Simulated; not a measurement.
Set up this calculation, as the native input.

- Task: single point
- Functional: PBE
- Potentials or basis: built-in PAW
- Cutoff: 420 eV (not typed: the program's choice for these potentials)
- k mesh: 9 × 9 × 5
- Occupations: fermi-dirac, width 0.05 eV
- Spin: no spin polarisation

The system is TiSe.

```
CELL_PARAMETERS angstrom
3.55900 0.00000 0.00000
-1.77950 3.08218 0.00000
0.00000 0.00000 6.22000
ATOMIC_POSITIONS crystal
Se 0.66667 0.33333 0.75000
Se 0.33333 0.66667 0.25000
Ti 0.00000 0.00000 0.50000
Ti 0.00000 0.00000 0.00000
```

These files were run (other wordings do the same):

input.yaml

```yaml
crystal:
  lattice:
    - [3.559, 0.0, 0.0]
    - [-1.7795, 3.0821844121, 0.0]
    - [0.0, 0.0, 6.22]
  atoms:
    - { symbol: Se, position: [0.6666666667, 0.3333333333, 0.75] }
    - { symbol: Se, position: [0.3333333333, 0.6666666667, 0.25] }
    - { symbol: Ti, position: [0.0, 0.0, 0.5] }
    - { symbol: Ti, position: [0.0, 0.0, 0.0] }
hamiltonian:
  xc: pbe
  pseudopotentials: { kind: paw }
kpoints:
  mp_grid: { grid: [9, 9, 5] }
scf:
  occupations: { method: fermi_dirac, width: 0.05 }
output:
  forces: true
  stress: true
  eigenvalues: true
```

Potentials or basis: built-in PAW.

Run with:

```bash
$ dft run input.yaml --threads 2 --pin off --max-ram 5120MiB --backend cpu --events-out ev --progress --plain --runs-dir out
```

It gave:

```json
{
 "Pressure": "4.6 GPa",
 "Band gap on the k mesh": "none (metal or under the smearing width)"
}
```

Wall time 2.3 s on 2 threads of Arm Neoverse V1, on a shared host, peak memory 0.38 GiB.
